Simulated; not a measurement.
# CrB2 (P6/mmm): settings compared

Aim: see how the results for CrB2 move with the level of theory and the settings. Levels: HSE03, HSEsol. Tasks: band structure.

All numbers are computed with an electronic-structure code; they aren't measurements. Logs are shortened: lines on timing, memory, paths and dates and some standing lists are left out, and cuts for length are marked.

### Step 1. The crystal as given

It takes space group P6/mmm (No. 191, hexagonal). The conventional cell has a = 2.970 Å, b = 2.970 Å, c = 3.070 Å, α = 90.00°, β = 90.00°, γ = 120.00°. Cr (site symmetry 6/mmm) has 12 B at 2.30 Å as nearest neighbours. B (site symmetry -6m2) has 3 B at 1.71 Å as nearest neighbours.

### Step 2. Band structure, HSE03, collinear spin, ferromagnetic start

Input file input.yaml:

```yaml
crystal:
  lattice:
    - [2.97, 0.0, 0.0]
    - [-1.485, 2.5720954492, 0.0]
    - [0.0, 0.0, 3.07]
  atoms:
    - { symbol: Cr, position: [0.0, 0.0, 0.0], spin: 3.0 }
    - { symbol: B, position: [0.6666666667, 0.3333333333, 0.5] }
    - { symbol: B, position: [0.3333333333, 0.6666666667, 0.5] }
hamiltonian:
  xc: { exchange: pbe, correlation: pbe, exx: { coeff: 0.25, omega: 0.3 } }
  pseudopotentials: { kind: paw }
magnetization:
  spin_polarized: true
kpoints:
  mp_grid: { grid: [5, 5, 5] }
  band_path:
    path:
      - [[0.0, 0.0, 0.0], [0.5, 0.0, 0.0], [0.3333333333, 0.3333333333, 0.0], [0.0, 0.0, 0.0], [0.0, 0.0, 0.5], [0.5, 0.0, 0.5], [0.3333333333, 0.3333333333, 0.5], [0.0, 0.0, 0.5]]
      - [[0.5, 0.0, 0.5], [0.5, 0.0, 0.0]]
      - [[0.3333333333, 0.3333333333, 0.0], [0.3333333333, 0.3333333333, 0.5]]
    npoints: 4
scf:
  occupations: { method: fermi_dirac, width: 0.05 }
  n_extra_bands: 7
output:
  forces: true
  stress: true
  eigenvalues: true
  fatbands: false
```

Potentials or basis: built-in PAW.

Command:

```
dft run input.yaml --threads 2 --pin off --max-ram 5632MiB --backend cpu --events-out ev --progress --plain --runs-dir out
```

What it wrote:

```text
Warning: output.stress: scf.convergence.dr2_threshold = 1e-7 eV (the SCF's general default) is looser than the 3e-10 eV advised for a printed stress (1e-10 eV for each atom of the cell: 3). What an SCF threshold leaves in a stress goes as its square root, and in the free energy as the threshold itself, and one threshold admits the most on a small cell: of the crystals measured, under no hybrid functional and no lock of the moments, on runs that ended without the residual-converged pass, on stresses that held no estimate of that error, the worst erred by over 100 MPa in a component at 1e-7 eV an atom and by under 5 at 1e-10. Set scf.convergence.dr2_threshold to 3e-10 eV or tighter. The threshold is an SCF's pass mark: one that does not reach it within its budget of iterations ends unconverged, or closes short of it on a stop that the run arms, and scf.convergence.dr2_threshold's page says what that costs each kind of run
Warning: output.stress: scf.exx.energy_threshold = 1e-6 eV is looser than the 3e-8 eV advised for a stress under a hybrid functional (1e-8 eV for each atom of the cell: 3). Every SCF of the exchange loop can meet its threshold on dr2 while the loop round them stops early: no threshold on dr2 bounds what that leaves in the stress. Set scf.exx.energy_threshold to 3e-8 eV or tighter. The threshold is the loop's pass mark: a loop that does not reach it within its budget of cycles ends unconverged, and scf.exx.energy_threshold's page has the law
Warning: RAYON_NUM_THREADS=2 ignored (pool sized by the plan → 2); use --threads N
scf.n_extra_bands = 7 over 10 filled bands (N_el = 20.0): the run solves 17 bands
Engine: dft, x86_64-unknown-linux-gnu
Pseudopotentials: kind: paw
Pseudopotential: Cr, paw, valence charge 14, recommended cutoff 420 eV (normal), Cr.paw
Pseudopotential: B, paw, valence charge 3, recommended cutoff 420 eV (normal), B.paw
Functional definition: unnamed
  parameter a_1 = 0.25
  parameter omega_1 = 0.3/angstrom
  exchange = pbe_x + (-a_1)*pbe_x_sr(omega_1) + a_1*exact_x_sr(omega_1)
  correlation = pbe_c
Crystal: 3 atoms, lattice volume = 23.452 Å³
Basis set: ecut = 420 eV, 443 PW (Γ), exchange–correlation on 40×40×48 points (8 copies of the dense FFT grid, shifted against one another)
Bands: 17, of which v1, the nominal top of the filled ones, is band 10 counted from 1 (9 counted from 0)
Symmetry: 24 space group operations
Space group: P6/mmm (ITA 191), of the structure as read, at distance tolerance 2.9e-5 Å
Magnetic group: BNS 191.233 (UNI 1463), of the structure as read, at distance tolerance 2.9e-5 Å
k-points: 15 of 125
Non-local potential: Cr, projectors of the file, l = 0: 3, l = 1: 2, l = 2: 3, l = 3: 1
Non-local potential: B, projectors of the file, l = 0: 2, l = 1: 2, l = 2: 1
PAW form: soft (Blöchl's): semilocal exchange-correlation on the pseudo side does not see the compensation charge
PAW frozen core: Cr, regenerated for the run's functional, and the local potential with it (the file was generated under x = pbe(κ = 0.804, μ = 0.2195149727645171), c = pbe(β = 0.06672455060314922))
PAW frozen core: B, regenerated for the run's functional, and the local potential with it (the file was generated under x = pbe(κ = 0.804, μ = 0.2195149727645171), c = pbe(β = 0.06672455060314922))
PAW one-centre angular grid: Cr, 590 points (default); XC on 64 Gauss nodes
PAW one-centre angular grid: B, 110 points (default); XC on 64 Gauss nodes
Initial density: superposition of atomic densities (chi_scale 0.1, normalization cell)
Starting moments: Σ|m| = 3 μB on 1 of 3 sites
Initial wavefunctions: pseudopotential atomic-orbital guess
Functional: x = pbe(κ = 0.804, μ = 0.2195149727645171), c = pbe(β = 0.06672455060314922), warm-up for x = pbe(κ = 0.804, μ = 0.2195149727645171) + 0.25 (exact − pbe) at short range (hse, ω = 0.3 Å⁻¹), c = pbe(β = 0.06672455060314922)
[... 107 lines left out ...]
preconditioner: auto → none  [metal: Δε(μ)=0.088 eV  Ē_g=12.773 eV  σ=0.050 eV  W_gap=0.37  n_scr=8 (ndim 8)  ℏωp=26.6 eV  f_vac=0.000  D(μ)=0.74/eV (n_scr^D=2)]
SCF iter   2: F=-3689.504547 eV  HF=-3689.504547 eV  |F-HF|=1.13e-9  |Δ(HF+E_count)|=   5.11e-9  Δρ=2.67e-6 (↑2.33e-6 ↓2.67e-6)  dr2=4.59e-10  dr2_m=1.18e-9  M=2.153 μB ∫|m|=2.608 μB  ethr=4.30e-12  ⟨swp⟩=3.9  Hψ=1220  notcnv=0  defer=1
SCF 7 converged in 2 iterations: F = -3689.504547 eV  dr2 = 4.59e-10
  Residual-converged pass: ⟨swp⟩=1.9  Hψ=586  notcnv=0  max |occ|·‖R‖ = 2.4e-6 eV (tolerance 2.4e-6 eV)  dr2=4.58e-10  dr2_m=1.18e-9  dr2_onsite=3.31e-10  max |Δocc| = 2.4e-13
hybrid outer 6: dexx = +3.906e-9 eV, tail = 4.17e-9 eV, Δε = 4.57e-4 eV (about 1.00e-4 eV left of the loop's levels), ΔF = 2.59e-16 eV/Å (tail 1.09e-16)
NSCF: frozen V_eff on 39 k-points
this state was not tested for a lower state beside it, because the functional holds exact exchange (a hybrid, or Hartree-Fock), whose exchange loop this test does not read (fock_operator); the stability check (scf.self_checks: high) cannot read this state: a pseudopotential is PAW: the check reads norm-conserving sets alone
hybrid SCF converged: 6 outer / 39 inner (+26 warm-up), last move |dexx| = 3.91e-9 eV, tail = 4.17e-9 eV
Magnetization: 2.1530 μB (11.0765 up, 8.9235 down)
Absolute magnetization: 2.6080 μB (∫|ρ↑−ρ↓|, with the PAW one-centre terms)
Spin contamination: 0.1136 ħ² per cell (⟨S²⟩ above its minimum at these occupations)
Per-site moments (μB) at R_I (Å): [(2.199459208115779, 0.9493349419585858), (-0.062179657822017724, 0.7073262485354702), (-0.06217965782201764, 0.7073262485354702)]
Free energy (F): -3689.504547 eV
Frozen-core exchange: fock
Harris-Foulkes:  -3689.504547 eV  (|F-HF|=1.13e-9)
Internal energy: -3689.498757 eV  (E = F + TS)
E sigma→0 (E₀):  -3689.501652 eV
Entropy (-TS):   -0.005790 eV (-1.930 meV/atom)
Fermi energy:    16.080300 eV
--- Per-component energies (eV) ---
  E_band       = -178.439862
  E_kinetic    = 446.552939
  E_local      = -1463.138032  (includes V_loc(G=0)·N_el)
  E_nonlocal   = 102.569416
  E_hartree    = 640.158554
  E_xc         = -168.565130
  E_vxc        = -207.772950  (∫ρ·V_xc dr)
  E_exx        = -63.101861  (= α·E_x^exact, valence–valence)
  E_paw        = -1328.405812  (= ΣΔE_a)
  E_vpaw       = -210.765487  (= ΣTr[D̂ρ^β])
  E_aug_tail   = 0.000397  (compensation charges beyond the density's cutoff)
  E_ewald      = -1855.353730
  E_core_change = -0.215498  (= ΣΔE_core)
  E_smearing   = -0.005790  (= −TS)
  E_closure    = 0.000000  (closes the sum)
  Σ components = -3689.504547   (vs F -3689.504547, Δ=-4.55e-13)
--- Forces (eV/Å), atoms counted from 1 ---
  atom   1  Cr    -0.00000000    -0.00000000     0.00000000
  atom   2  B     -0.00000000     0.00000000     0.00000000
  atom   3  B     -0.00000000     0.00000000    -0.00000000
  max |Σ_I F_I| component: 2.59e-16 eV/Å
--- Stress (GPa, compression-positive) ---
        2.280469       0.000000      -0.000000
        0.000000       2.280469      -0.000000
       -0.000000      -0.000000      -0.548632
  P = ⅓ Tr σ = 1.3374 GPa (13.374 kbar)
--- Band table (eV; the first three rows and the last of 30) ---
  k-point 0 ↑: bands = ["-61.8263", "-31.8050", "-31.5787", "-31.5787", "0.0452", "10.6984", "11.4156", "11.4156", "13.4296", "15.7796", "15.7796", "18.3791", "18.3791", "22.1569", "22.1569", "24.5058", "24.6390"]
  k-point 1 ↑: bands = ["-61.8240", "-31.8383", "-31.5748", "-31.5748", "0.6365", "9.4560", "11.8579", "11.8579", "13.2516", "15.0290", "15.0290", "17.6015", "17.6015", "23.6851", "23.6851", "24.3171", "27.1766"]
  k-point 2 ↑: bands = ["-61.8203", "-31.8920", "-31.5684", "-31.5684", "2.0285", "6.9623", "12.9447", "12.9447", "13.5530", "14.1511", "14.1511", "15.9998", "15.9998", "24.0392", "26.2699", "26.2699", "28.1671"]
  k-point 14 ↓: bands = ["-58.7242", "-28.6885", "-28.3671", "-28.2686", "5.3389", "6.6985", "9.3756", "11.7473", "12.3623", "20.0585", "20.3585", "20.6399", "21.4523", "22.0804", "24.5175", "25.8747", "30.5029"]
```

It took 1.9 min on 2 threads of Intel Xeon Platinum 8488C (Sapphire Rapids), shared host; peak memory 0.73 GiB.

Results:

* Free energy: -3689.5045 eV
* Pressure: 1.3 GPa
* Band gap on the k mesh: none (metal or under the smearing width)
* Net moment: 2.15 μB per cell
* Absolute moment: 2.61 μB per cell
* Site moments: Cr +2.20; B -0.06 μB

Levels at the corners of the path, in eV from the Fermi level:
Spin up:
| point | band 9 | band 10 | band 11 | band 12 | band 13 | band 14 |
| --- | --- | --- | --- | --- | --- | --- |
| Γ | -2.65 | -0.30 | -0.30 | 2.30 | 2.30 | 6.08 |
| M | -4.10 | -1.12 | -0.84 | -0.71 | 4.32 | 7.00 |
| K | -3.06 | -2.16 | -1.55 | -1.55 | 6.88 | 6.88 |
| Γ | -2.65 | -0.30 | -0.30 | 2.30 | 2.30 | 6.08 |
| A | -2.45 | -2.06 | -2.06 | -0.48 | -0.48 | 7.91 |
| L | -4.51 | -2.18 | -0.97 | 3.01 | 3.43 | 3.50 |
| H | -5.07 | -2.27 | 1.73 | 1.73 | 2.78 | 2.78 |
| A | -2.45 | -2.06 | -2.06 | -0.48 | -0.48 | 7.91 |
| L | -4.51 | -2.18 | -0.97 | 3.01 | 3.43 | 3.50 |
| M | -4.10 | -1.12 | -0.84 | -0.71 | 4.32 | 7.00 |
| K | -3.06 | -2.16 | -1.55 | -1.55 | 6.88 | 6.88 |
| H | -5.07 | -2.27 | 1.73 | 1.73 | 2.78 | 2.78 |
Spin down:
```
point  band 6  band 7  band 8  band 9  band 10  band 11  band 12  band 13
    Γ   -3.04   -3.04   -2.88   -1.36     2.41     2.41     4.87     4.87
    M  -11.18   -4.26   -3.32   -1.79     1.83     3.76     4.02     4.41
    K  -10.14   -8.82   -1.73   -1.73     2.33     2.33     3.09     7.78
    Γ   -3.04   -3.04   -2.88   -1.36     2.41     2.41     4.87     4.87
    A   -9.50   -0.83   -0.83   -0.04    -0.04     1.34     1.34     3.37
    L   -9.17   -5.50   -4.67   -4.28     3.98     4.11     5.22     5.27
    H   -9.87   -7.22   -4.08   -4.08     4.11     4.94     4.94     5.35
    A   -9.50   -0.83   -0.83   -0.04    -0.04     1.34     1.34     3.37
    L   -9.17   -5.50   -4.67   -4.28     3.98     4.11     5.22     5.27
    M  -11.18   -4.26   -3.32   -1.79     1.83     3.76     4.02     4.41
    K  -10.14   -8.82   -1.73   -1.73     2.33     2.33     3.09     7.78
    H   -9.87   -7.22   -4.08   -4.08     4.11     4.94     4.94     5.35
```

Caveat: the k mesh is coarse (spacing up to 0.49 Å⁻¹), so the values aren't converged, least of all with exact exchange; the magnetic or orbital state may not be the lowest; a cell with one magnetic atom can't hold antiferromagnetic order, which such compounds often take; the PAW data sets come from PBE, with cores solved anew for the run's functional, which leaves a small shift of forces and pressure; the thresholds are loose for stress.

### Step 3. Band structure, HSEsol, collinear spin, ferromagnetic start

Edit input.yaml of step 2 so:

```diff
@@ -10,3 +10,6 @@
 hamiltonian:
-  xc: { exchange: pbe, correlation: pbe, exx: { coeff: 0.25, omega: 0.3 } }
+  xc:
+    exchange: hjs_pbesol
+    correlation: pbesol
+    exx: { coeff: 0.25, omega: 0.207 }
   pseudopotentials: { kind: paw }
@@ -30 +33,5 @@
   fatbands: false
+  write_density: true
+  write_potential: true
+  elf: true
+  volumetric_format: npy
```

Potentials or basis: built-in PAW.

Command:

```
dft run input.yaml --threads 2 --pin off --max-ram 5632MiB --backend cpu --events-out ev --progress --plain --runs-dir out
```

Wall time 1.7 min (2 threads of Intel Xeon Platinum 8488C (Sapphire Rapids), shared host); peak memory 0.76 GiB.

The run converged. Its results:

* Free energy: -3664.7167 eV
* Pressure: -3.6 GPa
* Band gap on the k mesh: none (metal or under the smearing width)
* Net moment: 2.16 μB per cell
* Absolute moment: 2.61 μB per cell
* Site moments: Cr +2.20; B -0.06 μB

Stress tensor (GPa, compression positive):
```
-2.11  0.00  0.00
 0.00 -2.11  0.00
 0.00  0.00 -6.60
```

Levels at the corners of the path, in eV from the Fermi level:
Spin up:
```csv
point,band 9,band 10,band 11,band 12,band 13,band 14
Γ,-2.76,-0.39,-0.39,2.45,2.45,6.18
M,-4.20,-1.22,-0.89,-0.78,4.42,7.15
K,-3.20,-2.23,-1.63,-1.63,7.02,7.02
Γ,-2.76,-0.39,-0.39,2.45,2.45,6.18
A,-2.52,-2.16,-2.16,-0.47,-0.47,8.02
L,-4.67,-2.25,-1.05,3.15,3.58,3.64
H,-5.24,-2.33,1.79,1.79,2.92,2.92
A,-2.52,-2.16,-2.16,-0.47,-0.47,8.02
L,-4.67,-2.25,-1.05,3.15,3.58,3.64
M,-4.20,-1.22,-0.89,-0.78,4.42,7.15
K,-3.20,-2.23,-1.63,-1.63,7.02,7.02
H,-5.24,-2.33,1.79,1.79,2.92,2.92
```
Spin down:
| point | band 7 | band 8 | band 9 | band 10 | band 11 | band 12 |
| --- | --- | --- | --- | --- | --- | --- |
| Γ | -3.18 | -2.95 | -1.49 | 2.55 | 2.55 | 5.01 |
| M | -4.36 | -3.44 | -1.89 | 1.92 | 3.90 | 4.14 |
| K | -9.02 | -1.81 | -1.81 | 2.42 | 2.42 | 3.17 |
| Γ | -3.18 | -2.95 | -1.49 | 2.55 | 2.55 | 5.01 |
| A | -0.88 | -0.88 | 0.02 | 0.02 | 1.36 | 1.36 |
| L | -5.65 | -4.79 | -4.45 | 4.11 | 4.21 | 5.40 |
| H | -7.38 | -4.22 | -4.22 | 4.21 | 5.12 | 5.12 |
| A | -0.88 | -0.88 | 0.02 | 0.02 | 1.36 | 1.36 |
| L | -5.65 | -4.79 | -4.45 | 4.11 | 4.21 | 5.40 |
| M | -4.36 | -3.44 | -1.89 | 1.92 | 3.90 | 4.14 |
| K | -9.02 | -1.81 | -1.81 | 2.42 | 2.42 | 3.17 |
| H | -7.38 | -4.22 | -4.22 | 4.21 | 5.12 | 5.12 |

Caveat: the k mesh is coarse (spacing up to 0.49 Å⁻¹), so the values aren't converged, least of all with exact exchange; the magnetic or orbital state may not be the lowest; a cell with one magnetic atom can't hold antiferromagnetic order, which such compounds often take; the PAW data sets come from PBE, with cores solved anew for the run's functional, which leaves a small shift of forces and pressure; the thresholds are loose for stress.
